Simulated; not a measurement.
AlGaAs2:

```
As Ga Al
1.0
     2.00566    1.15797    6.54588
    -2.00566    1.15797    6.54588
     0.00000   -2.31594    6.54588
As Ga Al
2 1 1
Cartesian
  0.0000 0.0000 7.3588
  0.0000 0.0000 17.1860
  0.0000 0.0000 9.8163
  0.0000 0.0000 0.0047
```

The cell comes from a database or a generator and needn't be the stable form of this composition.

```yaml
Program: an electronic-structure code
Task: relaxation of cell and atoms
Functional: PBEsol
Dispersion: D3(BJ)-ATM
Potentials_or_basis: built-in PAW
Cutoff: "420 eV (not typed: the program's choice for these potentials)"
k_mesh: 8 × 8 × 8
Occupations: fermi-dirac, width 0.05 eV
Spin: no spin polarisation
```

At the start: volume 22.80 Å³/atom.

Problem. Where does the relaxation end?

Solution. It ends after 4 steps and the volume is 22.19 Å³/atom (-2.7 %); space group R3m (No. 160, to 0.05 Å).

Step by step:
| step | energy change (eV) | largest force (eV/Å) | volume (Å³) |
| --- | --- | --- | --- |
| 1 | 0.0000 | 0.0395 | 91.22 |
| 2 | -0.0154 | 0.0023 | 89.03 |
| 3 | -0.0156 | 0.0025 | 88.77 |
| 4 | -0.0152 | 0.0025 | 88.77 |

Final structure:
```xyz
4
Lattice="1.9873 1.1474 6.4883 -1.9873 1.1474 6.4883 0.0000 -2.2947 6.4883" Properties=species:S:1:pos:R:3 pbc="T T T"
As    0.0000    0.0000    7.2972
As    0.0000    0.0000   17.0320
Ga    0.0000    0.0000    9.7297
Al    0.0000    0.0000    0.0047
```

Caveat: the plane-wave basis is chosen anew once the cell has moved, so the energies of steps on either side of that aren't comparable; the PAW data sets come from PBE, with cores solved anew for the run's functional, which leaves a small shift of forces and pressure.

Time and hardware: the run behind this (4 atoms in its input) took 20 s (wall time) on 2 threads of Intel Xeon 6975P-C (Granite Rapids), with a peak memory of 0.49 GiB. Launch command: `dft run input.yaml --threads 2 --pin off --max-ram 5632MiB --backend cpu --events-out ev --progress --plain --runs-dir out`. The host was shared, and the program was a development build.
